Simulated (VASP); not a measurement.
# Find the fault: Ni₃Si, density of states

Ni₃Si, Pm-3m (no. 221), 4 atoms in the cell. PBEsol, DFT+U; PAW potentials Ni, Si (PBE set).

The run ends normally, but its results are wrong: centre of the states within 12 eV below the valence top -2.947 in place of -2.763 eV; states at the Fermi level 0.4884 in place of 0.3305 states/eV/atom; density of states by 0.5 eV bins off by up to 23 % of the largest value.

The input:

INCAR.step1:
```
ALGO = Normal ; EDIFF = 1E-6
ENCUT = 310 ; GGA = PS
GGA_COMPAT = F ; ISMEAR = 1
ISPIN = 2 ; KPAR = 2
LASPH = T ; LCHARG = T
LDAU = T ; LDAUJ = 0 0
LDAUL = 2 -1 ; LDAUTYPE = 2
LDAUU = 6 0 ; LMAXMIX = 4
LORBIT = 11 ; LREAL = F
LWAVE = F ; MAGMOM = 1 1 1 0
NBANDS = 43 ; NELM = 200
PREC = Accurate ; SIGMA = 0.1
```

INCAR.step2, as INCAR.step1 but for:
```
- ISMEAR = 1
- LCHARG = T
- NELM = 200
- SIGMA = 0.1
+ EMAX = 17.1065
+ EMIN = -7.8935
+ ICHARG = 11
+ ISMEAR = 0
+ LCHARG = F
+ NEDOS = 2001
+ NELM = 96
+ SIGMA = 0.5
```

KPOINTS.step1:
```
k-points
0
Gamma
  9 9 9
```

KPOINTS.step2:
```
Automatic mesh
0
Gamma
  10 10 10
  0 0 0
```

POSCAR:
```
SiNi3
1.0
    3.5420000000      0.0000000000      0.0000000000
    0.0000000000      3.5420000000      0.0000000000
    0.0000000000      0.0000000000      3.5420000000
Ni Si
3 1
Direct
    0.5000000000      0.5000000000      0.0000000000
    0.5000000000      0.0000000000      0.5000000000
    0.0000000000      0.5000000000      0.5000000000
    0.0000000000      0.0000000000      0.0000000000
```

Commands (each step's output is kept before the next begins):
```
cat potpaw_PBE.64/Ni/POTCAR potpaw_PBE.64/Si/POTCAR > POTCAR
cp INCAR.step1 INCAR
cp KPOINTS.step1 KPOINTS
mpirun -np 2 vasp_std > vasp.out
cp INCAR.step2 INCAR
cp KPOINTS.step2 KPOINTS
mpirun -np 2 vasp_std > vasp.out
```

## Answer

Cause: broadening that wipes out the structure. Gaussian smearing broadens the density of states by SIGMA, and hides all that is narrower.

Changes that mend it:
```
(step 2)
- ISMEAR = 0
- SIGMA = 0.5
+ ISMEAR = -5
```

The faulty run was also given a lower NELM, to keep it short.

The working inputs serve as the yardstick here. Their own meshes and cutoffs needn't be converged.

Cost: 3 timed runs behind this (inputs of 4 atoms) needed 52 s to 67 min of wall time each, on 2 MPI ranks of AMD EPYC 9R45 (Zen 5). Among them: PBEsol+U relaxation, 67 min. The hosts were shared with other jobs, which can slow a run.
